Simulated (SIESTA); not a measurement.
The system is Ti2O3.

```
Ti O
1.0
     5.15550    0.00000    0.00000
     0.00000    3.01497    0.00000
    -1.47251    0.00000    7.07988
Ti O
4 6
Direct
  0.84066 0.75000 0.34037
  0.73242 0.75000 0.97645
  0.26758 0.25000 0.02355
  0.15934 0.25000 0.65963
  0.94059 0.25000 0.15187
  0.78931 0.25000 0.49524
  0.48284 0.75000 0.16727
  0.51716 0.25000 0.83273
  0.21069 0.75000 0.50476
  0.05941 0.75000 0.84813
```

The cell comes from a database or a generator and needn't be the stable form of this composition.

```yaml
Program: SIESTA 5.4.2
Task: single point
Functional: PBEsol
Potentials_or_basis: PseudoDojo 0.4 standard (PBEsol files)
Basis: DZP (energy shift 0.003 Ry; two zetas on semicore shells)
Grid_cutoff: 800 Ry
Energy_shift: 0.003 Ry
k_mesh: 5 × 9 × 4
Occupations: fermi-dirac, width 0.05 eV
Spin: no spin polarisation
```

On this cell: pressure -1.2 GPa; largest force 0.377 eV/Å; band gap on the k mesh 0.19 eV, indirect (least direct gap 0.37 eV).

The same run follows on a disturbed copy (atoms moved at random, drawn with an rms of 0.05 Å):

```
Ti O
1.0
     5.15550    0.00000    0.00000
     0.00000    3.01497    0.00000
    -1.47251    0.00000    7.07988
Ti O
4 6
Direct
  0.83718 0.75093 0.33557
  0.72483 0.74019 0.98191
  0.26906 0.24412 0.02097
  0.15678 0.26271 0.64770
  0.93873 0.25451 0.14539
  0.78714 0.26835 0.49264
  0.47596 0.75376 0.17014
  0.52465 0.24945 0.83052
  0.21275 0.74902 0.50180
  0.05456 0.76555 0.84730
```

Question: What does the disturbed cell give?

Answer: The energy moves by +17.0 meV/atom; pressure -1.0 GPa; largest force 1.667 eV/Å; band gap on the k mesh 0.26 eV, indirect (least direct gap 0.34 eV).

Forces on the atoms (eV/Å):
```
Ti   0.015  0.395  0.616
Ti   0.485  0.466 -1.525
Ti  -0.148  0.374 -0.480
Ti  -0.080 -0.463  1.051
O   -0.162 -0.208  0.624
O   -0.017 -0.538 -0.011
O    0.226 -0.095  0.257
O   -0.868 -0.110 -0.090
O    0.245  0.581 -0.336
O    0.304 -0.403 -0.105
```

Stress tensor (GPa, compression positive):
```
-2.90  1.08  0.70
 1.08 -2.51 -1.30
 0.70 -1.30  2.38
```

Caveats: an odd mesh through Γ misses points on the zone boundary, where band edges often lie; the basis of atomic orbitals isn't converged, which shifts pressures, moduli and gaps.

Run times: of two timed runs behind this (PBEsol single point; inputs of 10 atoms), the shorter took 3.9 min of wall time and the longer 4 min, on one thread of Arm Neoverse V2. Launch command: `siesta < Ti2O3.fdf > Ti2O3.out 2>&1`. The hosts were shared, so the times are rough.
